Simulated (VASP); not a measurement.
# GaAs (P6_3mc) in VASP: further runs

One crystal, GaAs, is run at these levels: PBE; tasks: single point.

Everything below comes from runs of VASP 6.6.1. Logs are shortened: lines on timing, memory, paths and dates and some standing lists are left out, and cuts for length are marked.

**1. Starting point**

It takes space group P6_3mc (No. 186, hexagonal). Conventional cell: a = 4.046 Å, b = 4.046 Å, c = 6.673 Å, α = 90.00°, β = 90.00°, γ = 120.00°. Around Ga (site symmetry 3m) lie 4 As at 2.48 to 2.50 Å. As (site symmetry 3m) has 4 Ga at 2.48 to 2.50 Å as nearest neighbours.

Measurements of this composition are mostly on another form, of space group No. 216.

**2. Single point, PBE**

The input, INCAR:

```
PREC = Accurate
ENCUT = 520
EDIFF = 1E-6
ISMEAR = 0
SIGMA = 0.01
LREAL = False
LASPH = True
NELM = 60
ALGO = Normal
ISIF = 2
LWAVE = False
LCHARG = True
GGA = PE
LELF = True
LVHAR = True
NBANDS = 26
```

The input, KPOINTS:

```
Automatic mesh
0
Gamma
  5 5 3
```

The input, POSCAR:

```
GaAs
1.0
    4.0461533951      0.0000000000      0.0000000000
   -2.0230766975      3.5041131141      0.0000000000
    0.0000000000      0.0000000000      6.6727691495
Ga As
2 2
Direct
    0.3333333333      0.6666666667      1.0000000000
    0.6666666667      0.3333333333      0.5000000000
    0.3333333333      0.6666666667      0.3740000000
    0.6666666667      0.3333333333      0.8740000000
```

Potentials or basis: VASP PAW PBE potentials, release 64 (Ga_d, As).

The run is started by

```bash
$ cat potpaw_PBE.64/Ga_d/POTCAR potpaw_PBE.64/As/POTCAR > POTCAR
$ mpirun -np 1 vasp_std > vasp.out
```

OUTCAR:

```text
PREC = Accurate
   ENCUT = 520
   EDIFF = 1E-6
   ISMEAR = 0
   LREAL = False
   LASPH = True
   NELM = 60
   ISIF = 2
   GGA = PE

 ion  position               nearest neighbor table
   1  0.333  0.667  0.000-   4 2.48   4 2.48   4 2.48   3 2.50
   2  0.667  0.333  0.500-   3 2.48   3 2.48   3 2.48   4 2.50
   3  0.333  0.667  0.374-   2 2.48   2 2.48   2 2.48   1 2.50
   4  0.667  0.333  0.874-   1 2.48   1 2.48   1 2.48   2 2.50

  LATTYP: Found a hexagonal cell.
 ALAT       =     4.0461533951
 C/A-ratio  =     1.6491636619

  Lattice vectors:

 A1 = (   4.0461533951,   0.0000000000,   0.0000000000)
 A2 = (  -2.0230766975,   3.5041131141,   0.0000000000)
 A3 = (   0.0000000000,   0.0000000000,   6.6727691495)

Analysis of symmetry for initial positions (statically):
=====================================================================
 Subroutine PRICEL returns:
 Original cell was already a primitive cell.

 Routine SETGRP: Setting up the symmetry group for a
 hexagonal supercell.

 Subroutine GETGRP returns: Found 12 space group operations
 (whereof  6 operations were pure point group operations)
 out of a pool of 24 trial point group operations.

The static configuration has the point symmetry C_3v.
 The point group associated with its full space group is C_6v.

Analysis of symmetry for dynamics (positions and initial velocities):
=====================================================================
 Subroutine PRICEL returns:
 Original cell was already a primitive cell.

 Routine SETGRP: Setting up the symmetry group for a
 hexagonal supercell.

 Subroutine GETGRP returns: Found 12 space group operations
 (whereof  6 operations were pure point group operations)
 out of a pool of 24 trial point group operations.

The dynamic configuration has the point symmetry C_3v.
 The point group associated with its full space group is C_6v.

 Subroutine INISYM returns: Found 12 space group operations
 (whereof  6 operations are pure point group operations),
 and found     1 'primitive' translations

----------------------------------------------------------------------------------------

                                     Primitive cell

  volume of cell :      94.6077

  direct lattice vectors                    reciprocal lattice vectors
     4.046153395  0.000000000  0.000000000     0.247148317  0.142689458  0.000000000
    -2.023076698  3.504113114  0.000000000     0.000000000  0.285378915  0.000000000
     0.000000000  0.000000000  6.672769149     0.000000000  0.000000000  0.149862820

  length of vectors
[... 75 lines left out ...]
   IBRION =     -1    ionic relax: 0-MD 1-quasi-New 2-CG
   NFREE  =      0    steps in history (QN), initial steepest desc. (CG)
   ISIF   =      2    stress and relaxation
   ISYM   =      2    0-nonsym 1-usesym 2-fastsym
   POTIM  = 0.5000    time-step for ionic-motion
   TEBEG  =    0.0;   TEEND  =   0.0 temperature during run
   PSTRESS=    0.0 pullay stress
   NELECT =      36.0000    total number of electrons
   NUPDOWN=      -1.0000    fix difference up-down
   EMIN   =  10.00;   EMAX   =-10.00  energy-range for DOS
   EFERMI =   0.00;   METHOD = LEGACY
   ISMEAR =     0;   SIGMA  =   0.01  broadening in eV -4-tet -1-fermi 0-gaus
   EFERMI_NEDOS =   21; number of points for ismear=-14 and -15
   IALGO  =     38    algorithm
   IMIX   =      4    mixing-type and parameters
     AMIX     =   0.40;   BMIX     =  1.00
     AMIX_MAG =   1.60;   BMIX_MAG =  1.00
  volume/ion in A,a.u.               =      23.65       159.61
  Fermi-wavevector in a.u.,A,eV,Ry     =   1.186315  2.241811 19.148079  1.407344
  Thomas-Fermi vector in A             =   2.322491
   LORBIT       =      0    0 simple, 1 ext, 2 COOP (PROOUT), +10 PAW based schemes
   GGA     = PE    functional components
   LHFCALC =     F    Hartree Fock is set to
   AEXX    =    0.0000 exact exchange contribution
   IVDW    =     0    specifies the selected vdW correction
   LEPSILON=     F    determine dielectric tensor
   LRPA    =     F    only Hartree local field effects (RPA)
 non-spin polarized calculation
 Gauss-broadening in eV      SIGMA  =   0.01
  energy-cutoff  :      520.00
  volume of cell :       94.61
 maximum number of plane-waves:      2571
 NGX is ok and might be reduce to    30
   NGX = 15   NGY = 15   NGZ = 25

 number of electron      35.9999989 magnetization

 Free energy of the ion-electron system (eV)
  ---------------------------------------------------
  ext. energy  EPLUGINS =         0.00000000
  ---------------------------------------------------
  free energy    TOTEN  =       -16.43058403 eV

  energy without entropy =      -16.43058403  energy(sigma->0) =      -16.43058403

 E-fermi :   3.7067     XC(G=0):  -9.3699

 val. band max:        3.6165827568   @ k =   0.0000   0.0000   0.0000
 cond. band min:       3.7979835040   @ k =   0.0000   0.0000   0.0000
 fundamental gap:      0.1814007472
 Fermi energy:         3.7067178630

 k-point     1 :       0.0000    0.0000    0.0000
  band No.  band energies     occupation
      1     -11.2941      2.00000
      2     -11.2298      2.00000
      3     -11.2251      2.00000
      4     -11.2250      2.00000
      5     -11.2141      2.00000
      6     -11.2140      2.00000
[... 279 lines left out ...]
     25      11.0020      0.00000
     26      11.8531      0.00000

------------------------ aborting loop because EDIFF is reached ----------------------------------------

  FORCE on cell =-STRESS in cart. coord.  units (eV):
  Direction    XX          YY          ZZ          XY          YZ          ZX
  --------------------------------------------------------------------------------------
  -------------------------------------------------------------------------------------
  Total        0.2351916      0.2351972      0.0295478      0.0000000      0.0000000      0.0000000
  in kB        3.9829592      3.9830535      0.5003901      0.0000000      0.0000000      0.0000000
  external PRESSURE =       2.8221343 kB  Pullay stress =       0.0000000 kB

 VOLUME and BASIS-vectors are now :
 -----------------------------------------------------------------------------
  energy-cutoff  :      520.00
  volume of cell :       94.61
      direct lattice vectors                 reciprocal lattice vectors
     4.046153395  0.000000000  0.000000000     0.247148317  0.142689458  0.000000000
    -2.023076698  3.504113114  0.000000000     0.000000000  0.285378915  0.000000000
     0.000000000  0.000000000  6.672769149     0.000000000  0.000000000  0.149862820

 POSITION                                       TOTAL-FORCE (eV/Angst)
 -----------------------------------------------------------------------------------
     -0.00000      2.33608      0.00000         0.000000      0.000000      0.003578
      2.02308      1.16804      3.33638        -0.000000      0.000000      0.003578
     -0.00000      2.33608      2.49562        -0.000000      0.000000     -0.003578
      2.02308      1.16804      5.83200         0.000000     -0.000000     -0.003578
 -----------------------------------------------------------------------------------
    total drift:                               -0.000001     -0.000001     -0.000567

  FREE ENERGIE OF THE ION-ELECTRON SYSTEM (eV)
  ---------------------------------------------------
  free  energy   TOTEN  =       -16.4305840346 eV

  energy  without entropy=      -16.4305840346  energy(sigma->0) =      -16.43058403
```

It took 26 s on 1 thread of Intel Xeon Platinum 8259CL at 2.50GHz (Skylake/Cascade Lake), shared host; peak memory 0.2 GiB.

Results:

| Property | Result |
| --- | --- |
| Free energy | -16.4306 eV |
| Pressure | 0.3 GPa |
| Largest force | 0.004 eV/Å |
| Band gap on the k mesh | 0.18 eV, direct |

Forces on the atoms (eV/Å):
```
Ga   0.000  0.000  0.004
Ga   0.000  0.000  0.004
As   0.000  0.000 -0.004
As   0.000  0.000 -0.004
```

Levels at points of the mesh, in eV from the valence-band top:
```
           k point  band 16  band 17  band 18  band 19  band 20  band 21
(0.00, 0.00, 0.00)    -0.18     0.00     0.00     0.18     0.61     3.47
```

**3. Single point, PBE**

This run uses another cell than the first one, of 21.61 Å³/atom, 0.913 times its volume.

The input, INCAR:

```
SYSTEM = GaAs
PREC = Accurate
ENCUT = 520
EDIFF = 1E-6
ISMEAR = 0
SIGMA = 0.01
LREAL = .False.
LASPH = .True.
NELM = 100
ALGO = Normal
ISIF = 2
LWAVE = .False.
LCHARG = .True.
GGA = PE
LELF = .True.
LVHAR = .True.
NBANDS = 26
```

The input, KPOINTS:

```
Automatic mesh
0
Gamma
  5 5 3
  0 0 0
```

The input, POSCAR:

```
GaAs
1.0
    3.9258987855      0.0000000000      0.0000000000
   -1.9629493928      3.3999683342      0.0000000000
    0.0000000000      0.0000000000      6.4744496172
Ga As
2 2
Direct
    0.3333333333      0.6666666667      1.0000000000
    0.6666666667      0.3333333333      0.5000000000
    0.3333333333      0.6666666667      0.3740000000
    0.6666666667      0.3333333333      0.8740000000
```

Potentials or basis: VASP PAW PBE potentials, release 64 (Ga_d, As).

The run is started by

```bash
$ cat potpaw_PBE.64/Ga_d/POTCAR potpaw_PBE.64/As/POTCAR > POTCAR
$ mpirun -np 1 vasp_std > vasp.out
```

It took 29 s on 1 thread of Intel Xeon Platinum 8259CL at 2.50GHz (Skylake/Cascade Lake), shared host; peak memory 0.19 GiB.

Results (log left out):

```
Free energy            : -16.2522 eV
Pressure               : 7.2 GPa
Largest force          : 0.037 eV/Å
Band gap on the k mesh : 0.82 eV, direct
```

Forces in eV/Å, atoms in the order of the input:
```
Ga   0.000  0.000  0.037
Ga   0.000  0.000  0.037
As   0.000  0.000 -0.037
As   0.000  0.000 -0.037
```

Stress tensor (GPa, compression positive):
```
7.38 0.00 0.00
0.00 7.38 0.00
0.00 0.00 6.97
```

Levels at points of the mesh, in eV from the valence-band top:
```tsv
k point	band 16	band 17	band 18	band 19	band 20	band 21
(0.00, 0.00, 0.00)	-0.20	0.00	0.00	0.82	0.86	3.46
```

Caveat: an odd mesh through Γ misses points on the zone boundary, where band edges often lie.
